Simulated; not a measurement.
Input of a run:

File input.yaml:

```yaml
crystal:
  lattice:
    - [-2.018371472, 2.018371472, 6.1546472309]
    - [2.018371472, -2.018371472, 6.1546472309]
    - [2.018371472, 2.018371472, -6.1546472309]
  atoms:
    - { symbol: Ba, position: [-0.007856, -0.002449, -0.009221] }
    - { symbol: Ru, position: [0.248681, 0.752546, 0.500217] }
    - { symbol: Ru, position: [0.740903, 0.250839, 0.498258] }
    - { symbol: P, position: [0.323782, 0.337655, -0.01748] }
    - { symbol: P, position: [0.655435, 0.661365, 0.004192] }
hamiltonian:
  xc: pbe
  pseudopotentials: { kind: paw }
kpoints:
  mp_grid: { grid: [9, 9, 9] }
scf:
  occupations: { method: fermi_dirac, width: 0.05 }
output:
  forces: true
  stress: true
  eigenvalues: true
```

Potentials or basis: built-in PAW.

Launch:

```console
$ dft run input.yaml --threads 2 --pin off --max-ram 5120MiB --backend cpu --events-out ev --progress --plain --runs-dir out
```

(1) What does it give for the pressure?

(2) Predict the largest force.

(3) Estimate the band gap on the k mesh.

Answers

(1) 1.7 GPa.

(2) 0.753 eV/Å.

(3) none (metal or under the smearing width).

Timing: the PBE single point behind this (5 atoms in its input) took 73 s (wall time) on 2 threads of Intel Xeon at 2.7 GHz, with a peak memory of 1.1 GiB. The host was shared, so the time is rough. The program was a development build.
